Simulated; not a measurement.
# SnAs squeezed and stretched

A database entry relaxed whole under r2SCAN (Fm-3m):

```yaml
crystal:
  lattice:
    - [0.00000, 2.87570, 2.87570]
    - [2.87570, 0.00000, 2.87570]
    - [2.87570, 2.87570, 0.00000]
  atoms:
    - { symbol: Sn, position: [0.00000, 0.00000, 0.00000] }
    - { symbol: As, position: [0.50000, 0.50000, 0.50000] }
```

The cell was scaled uniformly, its shape held, and the atoms relaxed at each volume with plane-wave PAW DFT (r2SCAN, 500 eV, 10×10×10 Γ-centred mesh, fermi-dirac occupations of width 0.100 eV; no spin, no spin-orbit coupling). One row is withheld.

```tsv
volume (Å³/atom)	energy over the lowest (meV/atom)	pressure (GPa)
22.354	21.4	5.16
22.830	9.0	3.24
23.305	2.1	1.52
23.781	0.0	0.00
24.257	?	?
24.732	8.2	-2.57
25.208	17.6	-3.65
```

Problem. Fit the pressures of the other rows to the third-order Birch-Murnaghan form.

Solution. With f = [(V₀/V)^(2/3) − 1]/2 and P = 3B₀f(1 + 2f)^(5/2)[1 + 3(B₀′ − 4)f/2], least squares gives V₀ = 23.78 Å³ an atom, B₀ = 71.9 GPa and B₀′ = 4.8; the rows miss the fit by less than 0.01 GPa. The slope of the energies differs from these pressures by 0.05 GPa, since they are taken to zero smearing while pressures follow the free energy.

Problem. What does the withheld row hold?

Solution. The fit gives -1.36 GPa at 24.257 Å³; the run gave -1.36 GPa and 2.2 meV an atom.

Caveats: the shape of the cell was held; 0 K, fixed nuclei; the symmetry was kept, and this need not be the phase that is stable at 0 K; one mesh for all volumes; pressure is positive in compression.

Time and hardware: 8 timed runs behind this (inputs of 2 atoms) took 6.2 to 13 s of wall time each (median 7.6 s), on 2 threads of Arm Neoverse V2. Launch command: `dft run input.yaml --threads 2 --pin off --max-ram 5632MiB --backend cpu --events-out ev --progress --plain --runs-dir out`. The hosts were shared, and the program was a development build.
